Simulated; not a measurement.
# Calculated electrostatic potentials at the Li nuclei for LiAlSi2H2O7

Cell: a Materials Project structure (computed, not necessarily an observed phase).

```
Li Al Si H O
1.0
     5.06343    0.00000    0.00000
     0.38966    7.63430    0.00000
     0.33743    3.09995    7.92005
Li Al Si H O
2 2 4 4 14
Direct
  0.68408 0.81464 0.29471
  0.16405 0.11735 0.71339
  0.16174 0.06214 0.39567
  0.66707 0.09317 0.90536
  0.17664 0.92255 0.10342
  0.09753 0.50321 0.14904
  0.64184 0.51116 0.91273
  0.66300 0.92572 0.62750
  0.65296 0.51636 0.23528
  0.53092 0.38804 0.70934
  0.11915 0.47899 0.61128
  0.21805 0.38704 0.47657
  0.30990 0.95321 0.26256
  0.86321 0.99488 0.08272
  0.23418 0.70305 0.13481
  0.40982 0.45019 0.05056
  0.14446 0.30958 0.31975
  0.85554 0.94229 0.46421
  0.80810 0.58317 0.24139
  0.80087 0.03411 0.73704
  0.33241 0.04581 0.92841
  0.65688 0.35268 0.80618
  0.93481 0.48313 0.98895
  0.61901 0.70499 0.74827
  0.36648 0.01343 0.57161
  0.25070 0.39137 0.59245
```

Atoms are numbered from 1 in the order listed; like atoms form one site, named after its first atom.

Computed with an electronic-structure code: DFT, PBE, plane waves and PAW, scalar-relativistic, 420 eV cutoff, Γ-centred 5×4×3 k-points, Fermi–Dirac smearing 0.02 eV.

The potential at a nucleus is that of all electrons and the other nuclei. A higher potential binds the core electrons more strongly, so differences between sites of one element are the initial-state part of core-level shifts.

(1) Rank the Li sites by the potential at the nucleus, lowest first, and give each against the lowest.
A. atom 2: 4 O at 1.91–2.03 Å; also 4 O at 3.13–3.30 Å
B. atom 1: 4 O at 2.04–2.24 Å; also 2 O at 3.01–3.26 Å

## Answers

(1) A (0.00 V), B (0.57 V).

Cost: the run behind this (26 atoms in its input) needed 2.1 min of wall time on one thread of Arm Neoverse V2. The command was `dft run input.yaml --threads 1 --pin off --max-ram 2560MiB --backend cpu --events-out ev --progress --plain --runs-dir out`. The host was shared, so the time is rough. The program was a development build.
